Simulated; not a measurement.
Runs of the program on TiO. Symmetry: P-62m, No. 189, hexagonal system. The conventional cell has a = 4.989 Å, b = 4.989 Å, c = 2.873 Å, α = 90.00°, β = 90.00°, γ = 120.00°. Around Ti (site symmetry -62m) lie 3 O at 1.97 Å. Ti (site symmetry -6) has 6 O at 2.10 Å as nearest neighbours. O (site symmetry m2m) is surrounded by 5 Ti at 1.97 to 2.10 Å. The cell comes from a database or a generator and needn't be the stable form of this composition.

```csv
level,U,hubbard projectors,double counting,gap on the mesh (eV),pressure (GPa),largest force (eV/Å)
PBEsol+U,Ti d U = 3 eV,ortho-atomic (the default),fll (the default),none,-1.3,(a)
PBEsol+U,Ti d U = 2 eV,ortho-atomic (the default),fll (the default),none,(b),0.05
PBEsol,-,-,-,none,-5.8,0.03
PBEsol+U,Ti d U = 5 eV,ortho-atomic (the default),fll (the default),none,2.7,0.14
PBEsol+U,Ti d U = 1 eV,ortho-atomic (the default),fll (the default),none,-4.4,0.04
PBEsol+U,Ti d U = 4 eV,ortho-atomic (the default),fll (the default),none,(c),0.09
PBEsol+U,Ti d U = 6 eV,ortho-atomic (the default),fll (the default),none,6.1,0.24
PBEsol+U,Ti d U = 8 eV,ortho-atomic (the default),fll (the default),-,30.2,0.81
```

Alike in all rows: task band structure; potentials or basis built-in PAW; no spin polarisation; cell as given; k mesh 6 × 6 × 9; cutoff (eV) 420; smearing fermi-dirac 0.05 eV.

Task: Estimate the missing entries.

Result: (a) 0.07; (b) -2.9; (c) 0.5.

Caveats: the PAW data sets come from PBE, with cores solved anew for the run's functional, which leaves a small shift of forces and pressure; U without spin polarisation on a metal has little footing (some runs); semilocal functionals often make such compounds metallic where correlation or magnetic order opens a gap, which also shifts bond lengths (some runs); the pressure on the cell as given is tens of GPa (some runs).

A gap of «none» marks a metal or a gap under the smearing width.

Wall times with 6 atoms in the input: PBEsol+U band structure (7 runs), 19 to 29 s each; PBEsol band structure, 23 s. They ran on 2 threads of Arm Neoverse V1. Launch command: `dft run input.yaml --threads 2 --pin off --max-ram 5632MiB --backend cpu --events-out ev --progress --plain --runs-dir out`. Each time covers all that its run computed. The hosts were shared, and the program was a development build.
